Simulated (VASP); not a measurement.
## TlCl: single point with PBE+D3(BJ)

Crystal: TlCl.

```
CELL_PARAMETERS angstrom
3.83400 0.00000 0.00000
0.00000 3.83400 0.00000
0.00000 0.00000 3.83400
ATOMIC_POSITIONS crystal
Tl 0.99823 0.99743 0.99230
Cl 0.49635 0.50158 0.49222
```

| Quantity | Value |
| --- | --- |
| Program | VASP 6.6.1 |
| Task | single point |
| Functional | PBE |
| Dispersion | D3(BJ) |
| Potentials or basis | VASP PAW PBE potentials, release 64 (Tl_d, Cl) |
| Cutoff | 520 eV |
| k mesh | 4 × 4 × 4 |
| Occupations | gaussian, width 0.01 eV |
| Spin | no spin polarisation |
| Dipole correction | no |
| Further INCAR settings | ALGO = Normal; EDIFF = 1e-06; NBANDS = 17 |

```json
{
  "Pressure": "0.5 GPa",
  "Largest force": "0.006 eV/Å",
  "Band gap on the k mesh": "2.08 eV, direct",
  "Dispersion energy per atom": "-0.255 eV"
}
```

Forces in eV/Å, atoms in the order of the input:
```
Tl  -0.002  0.005  0.000
Cl   0.002 -0.005  0.000
```

Levels at points of the mesh, in eV from the valence-band top:
```tsv
k point	band 8	band 9	band 10	band 11	band 12	band 13
(0.00, 0.00, 0.00)	-1.53	-1.53	-1.53	7.76	7.80	7.82
(0.50, 0.00, 0.00)	-1.09	-1.09	0.00	2.08	6.57	6.57
(0.00, 0.50, 0.00)	-1.09	-1.09	0.00	2.08	6.57	6.57
(0.00, 0.00, 0.50)	-1.09	-1.09	0.00	2.08	6.57	6.57
(0.50, 0.50, 0.00)	-2.99	-2.98	-1.05	4.89	4.89	8.44
(0.00, 0.50, 0.50)	-2.99	-2.99	-1.05	4.89	4.89	8.44
(0.50, 0.00, 0.50)	-2.99	-2.99	-1.05	4.89	4.89	8.44
(0.50, 0.50, 0.50)	-2.02	-2.02	-2.02	2.54	2.54	2.54
```

It took 11 s on 1 thread of Intel(R) Xeon(R) 6975P-C (Granite Rapids) (shared host), peak memory 0.19 GiB.

Caveat: spin-orbit coupling is left out, which as a rule narrows the gap of such compounds by several tenths of an eV. A k mesh can miss the band edges.
